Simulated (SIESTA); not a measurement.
## Ca3SnO in SIESTA: convergence with ElectronicTemperature

Ca3SnO:

```
CELL_PARAMETERS angstrom
4.83400 0.00000 0.00000
0.00000 4.83400 0.00000
0.00000 0.00000 4.83400
ATOMIC_POSITIONS crystal
Sn 0.00240 0.00067 0.99517
Ca 0.50895 0.49783 0.99303
Ca 0.50771 0.99692 0.49873
Ca 0.99282 0.49026 0.49265
O 0.50262 0.49756 0.49653
```

The cell isn't the ideal one: atoms moved at random, drawn with an rms of 0.05 Å.

```yaml
Program: SIESTA 5.4.2
Task: single point
Functional: PBE
Potentials_or_basis: PseudoDojo 0.4 standard (PBE files)
Basis: DZP (energy shift 0.002 Ry; d shell added on Ca)
Grid_cutoff: 800 Ry
Energy_shift: 0.002 Ry
k_mesh: 4 × 4 × 4
Occupations: fermi-dirac, width 0.5 eV
Spin: no spin polarisation
```

These are the settings of the first run; the series varies ElectronicTemperature, with any setting tied to it.

Hardware: 1 thread of Arm Neoverse V2, on a shared host.

Problem. The values tried are 0.5, 0.3, 0.2, 0.1, 0.05, 0.025, 0.01, loosest first. From which on does the pressure stay within 0.1 GPa of the tightest run that finished?

Solution. From 0.2 on.

```tsv
ElectronicTemperature	energy less the tightest run, at zero smearing (meV/atom)	pressure (GPa)	largest force (eV/Å)	SCF cycles	CPU time (s)	peak memory (GiB)
0.5	41.66	1.35	0.473	11	180	0.77
0.3	9.67	0.75	0.477	11	180	0.77
0.2	1.81	0.63	0.478	11	180	0.77
0.1	-0.22	0.60	0.477	11	180	0.77
0.05	-0.17	0.59	0.477	11	180	0.77
0.025	-0.07	0.58	0.476	11	180	0.77
0.01	0.00	0.58	0.476	11	180	0.77
```

Against the tightest run, the energy stays within 1 meV/atom from 0.1 on; the largest force stays within 0.005 eV/Å from 0.5 on. The tightest run that finished is the yardstick and may itself not be fully converged.

Caveat, for the tightest run too: semicore shells carry a single zeta, which can move pressures by several GPa and volumes by a few percent; the basis of atomic orbitals isn't converged, which shifts pressures, moduli and gaps.
